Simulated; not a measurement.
## Relativistic treatment of HfPt

```
Hf Pt
1.0
     3.32978    0.00000    0.00000
     0.00000    3.32978    0.00000
     0.00000    0.00000    3.32978
Hf Pt
1 1
Direct
  0.00000 0.00000 0.00000
  0.50000 0.50000 0.50000
```

Atom numbers follow the list: Hf1, Pt2.

The cell is the one relaxed in the Materials Project (mp-11455), not relaxed further here; entries there can be hypothetical.

One fixed cell is solved with r²SCAN by all-electron LAPW under different relativistic treatments. Pressure is positive in compression.

No spin–orbit coupling, which matters for the heavy atoms here.

The runs use a Γ-centred 11×11×11 k mesh, Fermi–Dirac smearing of 0.03 eV, basis error target 0.25 meV/atom, no spin polarisation.

| setting | P (GPa) |
| --- | --- |
| scalar-relativistic | -2.31 |
| non-relativistic | ? |
| scalar-relativistic, point nuclei | -2.34 |
| scalar-relativistic, inner shells corrected to Dirac | ? |

Task: Give the missing entry: row "scalar-relativistic, inner shells corrected to Dirac", column "P (GPa)".

Result: -2.23.

Task: Fill in "P (GPa)" for the row "non-relativistic".

Result: 15.31.

Cost: 4 timed runs behind this (inputs of 2 atoms) needed 32 to 36 s of wall time each, on one thread (processor not recorded). Launch command: `dft run input.yaml --threads 1 --pin off --max-ram 2048MiB --backend cpu --events-out ev --progress --plain --runs-dir out`. The program was a development build.
